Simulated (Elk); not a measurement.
CuI (Marshite) under changes of volume

One of the cells (28.417 Å³/atom); the others are scaled copies at fixed shape and fractional positions:

```
I Cu
1.0
     0.00000    3.05158    3.05158
     3.05158    0.00000    3.05158
     3.05158    3.05158    0.00000
I Cu
1 1
Direct
  0.00000 0.00000 0.00000
  0.75000 0.75000 0.75000
```

```yaml
Program: Elk 11.2.3 (patched build)
Functional: PBE
Potentials_or_basis: APW+lo converged
rgkmax: 10
k_mesh: 8 × 8 × 8
Occupations: fermi-dirac, width 0.05 eV
Spin: no spin polarisation
```

```csv
volume (Å³/atom),energy over the lowest point (meV/atom),gap on the mesh (eV)
26.188,?,?
26.745,8.19,1.23
27.302,2.35,1.17
28.417,0.00,1.07
28.974,2.75,1.02
29.531,7.67,0.97
```

**Question.** What does the run at 26.188 Å³/atom give?

**Answer.** Energy over the lowest point 17.65 meV/atom; gap on the mesh 1.29 eV.

Worked out: A Birch-Murnaghan fit of order 3 (a polynomial in V^(-2/3)) to the other rows has its minimum at 28.08 Å³/atom with B0 = V·E''(V) = 39 GPa and B' = 5.7. It gives 17.73 meV/atom at 26.188 Å³/atom, against the run's 17.65. A straight line through the other rows of the gap, of slope -2.6 eV per unit of ln V (its deformation potential), extrapolates to 1.28 eV, against the run's 1.29.

Energies are extrapolated to zero smearing.

Caveats: spin-orbit coupling is left out, which moves the levels of the heavy elements; some core charge leaks from the spheres.

Timing: 6 timed runs behind this (PBE equation of state; inputs of 2 atoms) needed 1.8 to 2.2 min of wall time each (median 2 min), on 4 threads of Arm Neoverse V1. Launch command: `OMP_NUM_THREADS=4 elk`. The hosts were shared with other jobs, which can slow a run.
